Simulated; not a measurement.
# TaVN2 (P1): convergence with wavefunction cutoff

Aim: find how far wavefunction cutoff must go before the results for TaVN2 settle, at PBE. This setting moves, with any that are tied to it; all else stays.

Program: an electronic-structure code. These are calculated values, not measurements. Logs are shortened: lines on timing, memory, paths and dates and some standing lists are left out, and cuts for length are marked.

## 1. The cell of the first run

The typed cell holds 4 atoms: a = 3.050 Å, b = 3.050 Å, c = 4.296 Å, α = 90.00°, β = 90.00°, γ = 90.00°.

The cell comes from a database or a generator and needn't be the stable form of this composition.

The cell isn't the ideal one: atoms moved at random, drawn with an rms of 0.05 Å.

## 2. With wavefunction cutoff 200 eV

input.yaml reads:

```yaml
crystal:
  lattice:
    - [3.049867, 0.0, 0.0]
    - [0.0, 3.049867, 0.0]
    - [0.0, 0.0, 4.296062]
  atoms:
    - { symbol: Ta, position: [-0.000143, -0.023803, 0.001906] }
    - { symbol: V, position: [0.498479, 0.494096, 0.492546], spin: 2.0 }
    - { symbol: "N", position: [0.492357, 0.501891, 0.004919] }
    - { symbol: "N", position: [0.007161, 0.000277, 0.490032] }
hamiltonian:
  xc: pbe
  pseudopotentials: { kind: paw }
magnetization:
  spin_polarized: true
kpoints:
  mp_grid: { grid: [6, 6, 5] }
scf:
  occupations: { method: fermi_dirac, width: 0.1 }
output:
  forces: true
  stress: true
  eigenvalues: true
basis:
  ecutwfc: "200 eV"
```

Potentials or basis: built-in PAW.

On the command line:

```console
> dft run input.yaml --threads 2 --pin off --max-ram 5632MiB --backend cpu --events-out ev --progress --plain --runs-dir out
```

Run time: 4.1 s. Hardware: 2 threads of Intel Xeon Platinum 8488C (Sapphire Rapids), shared host; peak memory 0.42 GiB.

Results:

```
Free energy            : -13602.6145 eV
Pressure               : -8.4 GPa
Largest force          : 1.472 eV/Å
Band gap on the k mesh : none (metal or under the smearing width)
Net moment             : 1.08 μB per cell
Absolute moment        : 1.22 μB per cell
Site moments           : Ta -0.03; V +0.87; N +0.02, +0.03 μB
```

## 3. With wavefunction cutoff 250 eV

input.yaml, as its differences from that of step 2:

```diff
@@ -24,2 +24,2 @@
 basis:
-  ecutwfc: "200 eV"
+  ecutwfc: "250 eV"
```

Potentials or basis: built-in PAW.

On the command line:

```console
> dft run input.yaml --threads 2 --pin off --max-ram 5632MiB --backend cpu --events-out ev --progress --plain --runs-dir out
```

Run time: 4.3 s. Hardware: 2 threads of Intel Xeon Platinum 8488C (Sapphire Rapids), shared host; peak memory 0.43 GiB.

What came out:

| Quantity | Value |
| --- | --- |
| Free energy | -13612.9212 eV |
| Pressure | -4.2 GPa |
| Largest force | 1.089 eV/Å |
| Band gap on the k mesh | none (metal or under the smearing width) |
| Net moment | 1.08 μB per cell |
| Absolute moment | 1.24 μB per cell |
| Site moments | Ta -0.03; V +0.89; N +0.01, +0.02 μB |

## 4. With wavefunction cutoff 300 eV

input.yaml, as its differences from that of step 3:

```diff
@@ -24,2 +24,2 @@
 basis:
-  ecutwfc: "250 eV"
+  ecutwfc: "300 eV"
```

On the command line:

```console
> dft run input.yaml --threads 2 --pin off --max-ram 5632MiB --backend cpu --events-out ev --progress --plain --runs-dir out
```

It took 5.6 s on 2 threads of Intel Xeon Platinum 8488C (Sapphire Rapids), shared host; peak memory 0.46 GiB.

Results:

| Item | Value |
| --- | --- |
| Free energy | -13615.5864 eV |
| Pressure | 1.6 GPa |
| Largest force | 1.090 eV/Å |
| Band gap on the k mesh | none (metal or under the smearing width) |
| Net moment | 1.08 μB per cell |
| Absolute moment | 1.25 μB per cell |
| Site moments | Ta -0.04; V +0.89; N +0.02 μB |

## 5. With wavefunction cutoff 350 eV

input.yaml, as its differences from that of step 4:

```diff
@@ -24,2 +24,2 @@
 basis:
-  ecutwfc: "300 eV"
+  ecutwfc: "350 eV"
```

On the command line:

```console
> dft run input.yaml --threads 2 --pin off --max-ram 5632MiB --backend cpu --events-out ev --progress --plain --runs-dir out
```

Run time: 6.2 s. Hardware: 2 threads of Intel Xeon Platinum 8488C (Sapphire Rapids), shared host; peak memory 0.5 GiB.

Results:

* Free energy: -13616.2180 eV
* Pressure: 0.5 GPa
* Largest force: 1.101 eV/Å
* Band gap on the k mesh: none (metal or under the smearing width)
* Net moment: 1.07 μB per cell
* Absolute moment: 1.24 μB per cell
* Site moments: Ta -0.04; V +0.88; N +0.02 μB

## 6. With wavefunction cutoff 400 eV

input.yaml, as its differences from that of step 5:

```diff
@@ -24,2 +24,2 @@
 basis:
-  ecutwfc: "350 eV"
+  ecutwfc: "400 eV"
```

Potentials or basis: built-in PAW.

On the command line:

```console
> dft run input.yaml --threads 2 --pin off --max-ram 5632MiB --backend cpu --events-out ev --progress --plain --runs-dir out
```

Wall time 7.2 s (2 threads of Intel Xeon Platinum 8488C (Sapphire Rapids), shared host); peak memory 0.49 GiB.

It converged, with:

| Item | Value |
| --- | --- |
| Free energy | -13616.3355 eV |
| Pressure | 0.4 GPa |
| Largest force | 1.102 eV/Å |
| Band gap on the k mesh | none (metal or under the smearing width) |
| Net moment | 1.07 μB per cell |
| Absolute moment | 1.24 μB per cell |
| Site moments | Ta -0.04; V +0.88; N +0.02 μB |

## 7. With wavefunction cutoff 450 eV

input.yaml, as its differences from that of step 6:

```diff
@@ -24,2 +24,2 @@
 basis:
-  ecutwfc: "400 eV"
+  ecutwfc: "450 eV"
```

On the command line:

```console
> dft run input.yaml --threads 2 --pin off --max-ram 5632MiB --backend cpu --events-out ev --progress --plain --runs-dir out
```

Wall time 8.5 s (2 threads of Intel Xeon Platinum 8488C (Sapphire Rapids), shared host); peak memory 0.54 GiB.

The run converged. Its results:

```
Free energy            : -13616.3577 eV
Pressure               : 0.4 GPa
Largest force          : 1.103 eV/Å
Band gap on the k mesh : none (metal or under the smearing width)
Net moment             : 1.07 μB per cell
Absolute moment        : 1.24 μB per cell
Site moments           : Ta -0.04; V +0.88; N +0.02 μB
```

## 8. With wavefunction cutoff 500 eV

input.yaml, as its differences from that of step 7:

```diff
@@ -24,2 +24,2 @@
 basis:
-  ecutwfc: "450 eV"
+  ecutwfc: "500 eV"
```

On the command line:

```console
> dft run input.yaml --threads 2 --pin off --max-ram 5632MiB --backend cpu --events-out ev --progress --plain --runs-dir out
```

Run time: 9.1 s. Hardware: 2 threads of Intel Xeon Platinum 8488C (Sapphire Rapids), shared host; peak memory 0.57 GiB.

The run converged. Its results:

* Free energy: -13616.3609 eV
* Pressure: 0.4 GPa
* Largest force: 1.103 eV/Å
* Band gap on the k mesh: none (metal or under the smearing width)
* Net moment: 1.07 μB per cell
* Absolute moment: 1.24 μB per cell
* Site moments: Ta -0.04; V +0.88; N +0.02 μB

## 9. With wavefunction cutoff 600 eV

input.yaml, as its differences from that of step 8:

```diff
@@ -24,2 +24,2 @@
 basis:
-  ecutwfc: "500 eV"
+  ecutwfc: "600 eV"
```

Potentials or basis: built-in PAW.

On the command line:

```console
> dft run input.yaml --threads 2 --pin off --max-ram 5632MiB --backend cpu --events-out ev --progress --plain --runs-dir out
```

Run time: 12 s. Hardware: 2 threads of Intel Xeon Platinum 8488C (Sapphire Rapids), shared host; peak memory 0.63 GiB.

The run converged. Its results:

| Item | Value |
| --- | --- |
| Free energy | -13616.3624 eV |
| Pressure | 0.4 GPa |
| Largest force | 1.103 eV/Å |
| Band gap on the k mesh | none (metal or under the smearing width) |
| Net moment | 1.07 μB per cell |
| Absolute moment | 1.24 μB per cell |
| Site moments | Ta -0.04; V +0.88; N +0.02 μB |

## 10. With wavefunction cutoff 800 eV

input.yaml, as its differences from that of step 9:

```diff
@@ -24,2 +24,2 @@
 basis:
-  ecutwfc: "600 eV"
+  ecutwfc: "800 eV"
```

Potentials or basis: built-in PAW.

On the command line:

```console
> dft run input.yaml --threads 2 --pin off --max-ram 5632MiB --backend cpu --events-out ev --progress --plain --runs-dir out
```

Output:

```text
Warning: RAYON_NUM_THREADS=2 ignored (pool sized by the plan → 2); use --threads N
Engine: dft, x86_64-unknown-linux-gnu
Pseudopotentials: kind: paw
Pseudopotential: Ta, paw, valence charge 13, recommended cutoff 420 eV (normal), Ta.paw
Pseudopotential: V, paw, valence charge 13, recommended cutoff 420 eV (normal), V.paw
Pseudopotential: N, paw, valence charge 5, recommended cutoff 420 eV (normal), N.paw
Functional definition: PBE
  parameter kappa = 0.804
  parameter beta = 0.06672455060314922
  exchange = pbe_x(kappa = kappa, mu = beta*pi^2/3)
  correlation = pbe_c(beta = beta)
Crystal: 4 atoms, lattice volume = 39.961 Å³
Basis set: ecut = 800 eV, 1999 PW (Γ), exchange–correlation on 60×60×80 points (8 copies of the dense FFT grid, shifted against one another)
Bands: 23, of which v1, the nominal top of the filled ones, is band 18 counted from 1 (17 counted from 0)
Symmetry: 1 space group operations
Space group: P1 (ITA 1), of the structure as read, at distance tolerance 3.4e-5 Å
Magnetic group: BNS 1.1 (UNI 1), of the structure as read, at distance tolerance 3.4e-5 Å
k-points: 92 of 180 (time reversal used)
Non-local potential: Ta, projectors of the file, l = 0: 3, l = 1: 2, l = 2: 2, l = 3: 1
Non-local potential: V, projectors of the file, l = 0: 3, l = 1: 2, l = 2: 3, l = 3: 1
Non-local potential: N, projectors of the file, l = 0: 2, l = 1: 2, l = 2: 1
PAW form: soft (Blöchl's): semilocal exchange-correlation on the pseudo side does not see the compensation charge
PAW one-centre angular grid: Ta, 590 points (default); XC on 64 Gauss nodes
PAW one-centre angular grid: V, 590 points (default); XC on 64 Gauss nodes
PAW one-centre angular grid: N, 110 points (default); XC on 64 Gauss nodes
Initial density: superposition of atomic densities (chi_scale 0.1, normalization cell, long waves kept (reshape's long-wave potential 0.00 eV rms))
Starting moments: Σ|m| = 2 μB on 1 of 4 sites
Initial wavefunctions: pseudopotential atomic-orbital guess
Functional: x = pbe(κ = 0.804, μ = 0.2195149727645171), c = pbe(β = 0.06672455060314922)
SCF iter   1: F=—  HF=-13616.800461 eV  |F-HF|=—  |Δ(HF+E_count)|=         —  Δρ=6.97e-2 (↑6.97e-2 ↓4.71e-2)  dr2=2.21e0  dr2_m=8.15e-1  M=0.817 μB ∫|m|=0.934 μB  β_m=0.30  ethr=3.10e-3  ⟨swp⟩=5.2  Hψ=18045  notcnv=0
Mixer restart at iter 1: flushing history
preconditioner: auto → Kerker (q_TF=auto, 2.681 Å⁻¹)  [metal: Δε(μ)=0.019 eV  Ē_g=9.542 eV  σ=0.100 eV  W_gap=0.05  n_scr=14 (ndim 8)  ℏωp=26.3 eV  f_vac=0.000  D(μ)=2.37/eV (n_scr^D=28)]
spin=Collinear: Kerker preconditioning applied to the charge; magnetization (m = ρ↑ − ρ↓) channel mixes plain (no charge-response kernel on spin).
SCF iter   2: F=—  HF=-13616.057265 eV  |F-HF|=—  |Δ(HF+E_count)|=   7.43e-1  Δρ=3.62e-2 (↑3.62e-2 ↓3.30e-2)  dr2=5.55e-1  dr2_m=2.83e-1  M=0.932 μB ∫|m|=1.048 μB  β_m=0.46  ethr=3.10e-3  ⟨swp⟩=2.1  Hψ=6537  notcnv=0
SCF iter   3: F=—  HF=-13616.207878 eV  |F-HF|=—  |Δ(HF+E_count)|=   1.51e-1  Δρ=1.43e-2 (↑1.18e-2 ↓1.43e-2)  dr2=2.12e-1  dr2_m=1.08e-2  M=1.058 μB ∫|m|=1.189 μB  β_m=0.73  ethr=1.54e-3  ⟨swp⟩=2.5  Hψ=7945  notcnv=0
SCF iter   4: F=—  HF=-13616.366430 eV  |F-HF|=—  |Δ(HF+E_count)|=   1.59e-1  Δρ=3.64e-3 (↑3.64e-3 ↓3.09e-3)  dr2=2.69e-2  dr2_m=4.96e-4  M=1.096 μB ∫|m|=1.246 μB  β_m=0.87  ethr=5.90e-4  ⟨swp⟩=2.9  Hψ=7871  notcnv=0
SCF iter   5: F=—  HF=-13616.361451 eV  |F-HF|=—  |Δ(HF+E_count)|=   4.98e-3  Δρ=3.70e-3 (↑3.70e-3 ↓1.51e-3)  dr2=1.07e-2  dr2_m=6.40e-4  M=1.068 μB ∫|m|=1.230 μB  β_m=0.93  ethr=7.49e-5  ⟨swp⟩=2.4  Hψ=7425  notcnv=0
SCF iter   6: F=—  HF=-13616.364078 eV  |F-HF|=—  |Δ(HF+E_count)|=   2.63e-3  Δρ=1.39e-3 (↑1.39e-3 ↓7.14e-4)  dr2=2.10e-3  dr2_m=9.45e-5  M=1.083 μB ∫|m|=1.247 μB  β_m=0.73  ethr=2.97e-5  ⟨swp⟩=2.3  Hψ=7931  notcnv=0
SCF iter   7: F=—  HF=-13616.363741 eV  |F-HF|=—  |Δ(HF+E_count)|=   3.38e-4  Δρ=6.53e-4 (↑6.53e-4 ↓3.04e-4)  dr2=5.50e-4  dr2_m=1.59e-5  M=1.077 μB ∫|m|=1.241 μB  β_m=0.87  ethr=5.82e-6  ⟨swp⟩=1.6  Hψ=5043  notcnv=0
SCF iter   8: F=—  HF=-13616.363664 eV  |F-HF|=—  |Δ(HF+E_count)|=   7.65e-5  Δρ=1.07e-4 (↑1.07e-4 ↓8.22e-5)  dr2=1.39e-5  dr2_m=6.19e-7  M=1.072 μB ∫|m|=1.238 μB  β_m=0.93  ethr=1.53e-6  ⟨swp⟩=1.6  Hψ=4500  notcnv=0
SCF iter   9: F=—  HF=-13616.363648 eV  |F-HF|=—  |Δ(HF+E_count)|=   1.60e-5  Δρ=4.06e-5 (↑4.06e-5 ↓2.81e-5)  dr2=1.29e-6  dr2_m=1.82e-7  M=1.071 μB ∫|m|=1.237 μB  β_m=0.80  ethr=3.85e-8  ⟨swp⟩=2.0  Hψ=6023  notcnv=0
SCF iter  10: F=—  HF=-13616.363648 eV  |F-HF|=—  |Δ(HF+E_count)|=   1.74e-7  Δρ=1.13e-5 (↑7.76e-6 ↓1.13e-5)  dr2=9.37e-8  dr2_m=1.67e-8  M=1.071 μB ∫|m|=1.236 μB  β_m=0.90  ethr=3.59e-9  ⟨swp⟩=2.0  Hψ=5919  notcnv=0
SCF iter  11: F=—  HF=-13616.363648 eV  |F-HF|=—  |Δ(HF+E_count)|=   3.43e-8  Δρ=5.06e-6 (↑5.06e-6 ↓2.85e-6)  dr2=1.31e-8  dr2_m=3.35e-9  M=1.071 μB ∫|m|=1.236 μB  β_m=0.95  ethr=2.60e-10  ⟨swp⟩=2.3  Hψ=6637  notcnv=0
SCF iter  12: F=-13616.363648 eV  HF=-13616.363648 eV  |F-HF|=3.38e-9  |Δ(HF+E_count)|=   2.25e-9  Δρ=1.66e-6 (↑1.66e-6 ↓1.13e-6)  dr2=3.63e-9  dr2_m=5.77e-11  M=1.071 μB ∫|m|=1.236 μB  ethr=3.65e-11  ⟨swp⟩=2.0  Hψ=13024  notcnv=0
SCF 1 converged in 12 iterations: F = -13616.363648 eV  dr2 = 3.63e-9
SCF converged after 12 iterations
Magnetization: 1.0707 μB (18.5353 up, 17.4647 down)
Absolute magnetization: 1.2385 μB (∫|ρ↑−ρ↓|, with the PAW one-centre terms)
Spin contamination: 0.0566 ħ² per cell (⟨S²⟩ above its minimum at these occupations)
Per-site moments (μB) at R_I (Å): [(-0.036257595073144126, 0.8602297268376565), (0.8783435948303593, 0.8642262414462919), (0.017178059958762714, 0.8602297268376565), (0.023413804660709102, 0.8655996573792796)]
Free energy (F): -13616.363648 eV
Harris-Foulkes:  -13616.363648 eV  (|F-HF|=3.38e-9)
Internal energy: -13616.280977 eV  (E = F + TS)
E sigma→0 (E₀):  -13616.322312 eV
Entropy (-TS):   -0.082671 eV (-20.668 meV/atom)
Fermi energy:    19.473469 eV
--- Per-component energies (eV) ---
  E_band       = -160.954112
  E_kinetic    = 968.298290
  E_local      = -1615.882372  (includes V_loc(G=0)·N_el)
  E_nonlocal   = 61.184061
  E_hartree    = 650.616078
  E_xc         = -470.889133
  E_vxc        = -524.766784  (∫ρ·V_xc dr)
  E_paw        = -9765.357445  (= ΣΔE_a)
  E_vpaw       = -351.017990  (= ΣTr[D̂ρ^β])
  E_aug_tail   = 0.000021  (compensation charges beyond the density's cutoff)
  E_ewald      = -3444.250476
  E_smearing   = -0.082671  (= −TS)
  E_closure    = -0.000000  (closes the sum)
  Σ components = -13616.363648   (vs F -13616.363648, Δ=0.00e0)
--- Forces (eV/Å), atoms counted from 1 ---
  atom   1  Ta    -0.27237756     0.95025270    -0.48904940
  atom   2  V      0.15202914     0.05045290     0.43265074
  atom   3  N      0.32760856    -0.89831637    -0.54966528
  atom   4  N     -0.20725948    -0.10238735     0.60606732
  max |Σ_I F_I| component: 3.38e-6 eV/Å
--- Stress (GPa, compression-positive) ---
        0.905263      -0.423011      -0.018055
       -0.423011       0.308613       0.044922
       -0.018055       0.044922      -0.088808
  P = ⅓ Tr σ = 0.3750 GPa (3.750 kbar)
--- Band table (eV; the first three rows and the last of 184) ---
  k-point 0 ↑: bands = ["-49.8830", "-45.9708", "-19.8770", "-19.7916", "-19.7867", "-16.4579", "-16.2894", "-16.2826", "1.2253", "2.8640", "13.0077", "14.4465", "15.2837", "15.6291", "16.4844", "16.5441", "16.6002", "17.6950", "17.7867", "17.8637", "19.1377", "19.2677", "21.2606"]
  k-point 1 ↑: bands = ["-49.8828", "-45.9709", "-19.8747", "-19.7908", "-19.7859", "-16.4758", "-16.2902", "-16.2834", "1.4376", "2.9868", "12.5476", "14.5234", "14.7731", "15.2007", "15.6157", "15.9861", "16.0773", "17.5116", "18.4990", "18.5435", "19.2120", "20.3693", "21.1718"]
  k-point 2 ↑: bands = ["-49.8826", "-45.9712", "-19.8709", "-19.7896", "-19.7846", "-16.5047", "-16.2915", "-16.2847", "1.8145", "3.1984", "11.9651", "12.9180", "14.6299", "15.0751", "15.4479", "15.4708", "15.9179", "16.8904", "19.2706", "19.4532", "19.5149", "21.0379", "21.1681"]
  k-point 91 ↓: bands = ["-49.8651", "-44.8937", "-18.9395", "-18.9343", "-18.7167", "-16.7654", "-16.7549", "-16.4626", "2.5690", "4.0779", "12.7999", "12.8392", "13.0693", "13.4649", "13.7372", "13.7563", "19.0829", "19.1136", "20.8189", "20.8515", "21.2305", "21.5650", "22.1140"]
```

Wall time 16 s (2 threads of Intel Xeon Platinum 8488C (Sapphire Rapids), shared host); peak memory 0.67 GiB.

What came out:

```
Free energy            : -13616.3636 eV
Pressure               : 0.4 GPa
Largest force          : 1.103 eV/Å
Band gap on the k mesh : none (metal or under the smearing width)
Net moment             : 1.07 μB per cell
Absolute moment        : 1.24 μB per cell
Site moments           : Ta -0.04; V +0.88; N +0.02 μB
```

## 11. The series at a glance

```
wavefunction cutoff  energy less the tightest run, at zero smearing (meV/atom)  pressure (GPa)  largest force (eV/Å)  absolute moment (μB)  SCF cycles  CPU time (s)  peak memory (GiB)
             200 eV                                                    3436.76           -8.43                 1.472                  1.22          12           7.8               0.42
             250 eV                                                     860.55           -4.24                 1.089                  1.24          11           8.3               0.43
             300 eV                                                     194.42            1.58                 1.090                  1.25          11            11               0.46
             350 eV                                                      36.41            0.53                 1.101                  1.24          11            12                0.5
             400 eV                                                       7.05            0.41                 1.102                  1.24          12            14               0.49
             450 eV                                                       1.49            0.40                 1.103                  1.24          12            16               0.54
             500 eV                                                       0.69            0.39                 1.103                  1.24          12            18               0.57
             600 eV                                                       0.31            0.38                 1.103                  1.24          12            24               0.63
             800 eV                                                       0.00            0.38                 1.103                  1.24          12            32               0.67
```

Against the tightest run, the energy stays within 1 meV/atom from 500 eV on; the pressure stays within 0.1 GPa from 400 eV on; the largest force stays within 0.005 eV/Å from 350 eV on; the absolute moment stays within 0.02 μB from 200 eV on. The tightest run that finished is the yardstick and may itself not be fully converged.
